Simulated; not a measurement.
# BaScO$_{2}$F: moving Sc off its site

BaScO$_{2}$F, P4/mmm, a = 4.192 Å, c = 4.196 Å. The structure is a Materials Project entry; whether it is the stable form wasn't checked. The program: PBE, PAW, 420 eV, Γ-centred 6×6×6 mesh on 5 atoms, Gaussian smearing 0.05 eV; no spin polarisation.

```
CELL_PARAMETERS angstrom
4.19236 0.00000 0.00000
0.00000 4.19236 0.00000
0.00000 0.00000 4.19557
ATOMIC_POSITIONS crystal
Ba 0.50000 0.50000 0.50000
Sc 0.00000 0.00000 0.00000
O 0.50000 0.00000 0.00000
O 0.00000 0.50000 0.00000
F 0.00000 0.00000 0.50000
```

Atom 2 (Sc) moves by x along the unit vector (0.577, 0.577, 0.577), with its periodic images; all else is held. y is the free energy of the cell over the start, F the force along the path summed over the moved atoms. Symmetry makes y even in x.

| x (Å) | y (meV) | F (eV/Å) |
| --- | --- | --- |
| -0.200 | 168.9 | 1.77 |
| -0.120 | 58.8 | 1.00 |
| -0.040 | 6.4 | 0.32 |
| 0.000 | 0.0 | 0.00 |
| 0.060 | 14.5 | -0.48 |
| 0.080 | 25.8 | -0.65 |
| 0.100 | 40.6 | -0.82 |
| 0.140 | 80.6 | -1.18 |
| 0.160 | 106.1 | -1.37 |
| 0.180 | ? | ? |

Fit y = c2 x² + c4 x⁴ to the energies of the other rows, give the force constant, and predict energy and force of the missing row.

Least squares on the rows shown. y = 4004.8 x² + 5446.4 x⁴. The force constant is 2 c2 = 8.01 eV/Å² (for all images moving together, not for a lone atom). The force −dy/dx at the missing row is -1.57 eV/Å (computed -1.57). At x = 0.180 the fit asked for gives 135.5 meV. The run gave 135.5 meV, the same to the digits shown.

Cost: 10 runs of about 1 core-minutes in all, on Intel Xeon 6975P-C (Granite Rapids) (shared hosts).